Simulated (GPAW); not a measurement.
Crystal: Ru.

```
Ru
1.0
     2.70580    0.00000    0.00000
    -1.35290    2.34329    0.00000
     0.00000    0.00000    4.28190
Ru
2
Cartesian
  1.3529 0.7811 3.2114
  0.0000 1.5622 1.0705
```

- Program: GPAW 26.7.0
- Task: relaxation of cell and atoms
- Functional: PBEsol
- Potentials or basis: PAW data sets generated in the run's folder for this functional
- Cutoff: 600 eV
- Basis: pw
- k mesh: 11 × 11 × 6
- Occupations: fermi-dirac, width 0.05 eV
- Spin: no spin polarisation

At the start: pressure -7.0 GPa; volume 13.57 Å³/atom.

Question: Where does the relaxation end?

Answer: Over 3 steps the energy falls by 5.9 meV/atom and the volume is 13.29 Å³/atom (-2.1 %); space group P6_3/mmc (No. 194, to 0.05 Å).

The path:
```
step  energy change (eV)  largest force (eV/Å)  pressure (GPa)  volume (Å³)
   1              0.0000                0.0000           -6.95        27.15
   2             -0.0100                0.0000           -2.91        26.81
   3             -0.0117                0.0000            0.09        26.57
```

Final structure:
```
CELL_PARAMETERS angstrom
2.68676 0.00000 0.00000
-1.34338 2.32680 0.00000
0.00000 0.00000 4.25026
ATOMIC_POSITIONS crystal
Ru 0.66667 0.33333 0.75000
Ru 0.33333 0.66667 0.25000
```

Caveat: the real-space grid changes only in steps as the cell moves.

Time and hardware: the PBEsol cell relaxation behind this (2 atoms in its input) took 1.7 min on one thread of Arm Neoverse V1. The host was shared with other jobs.
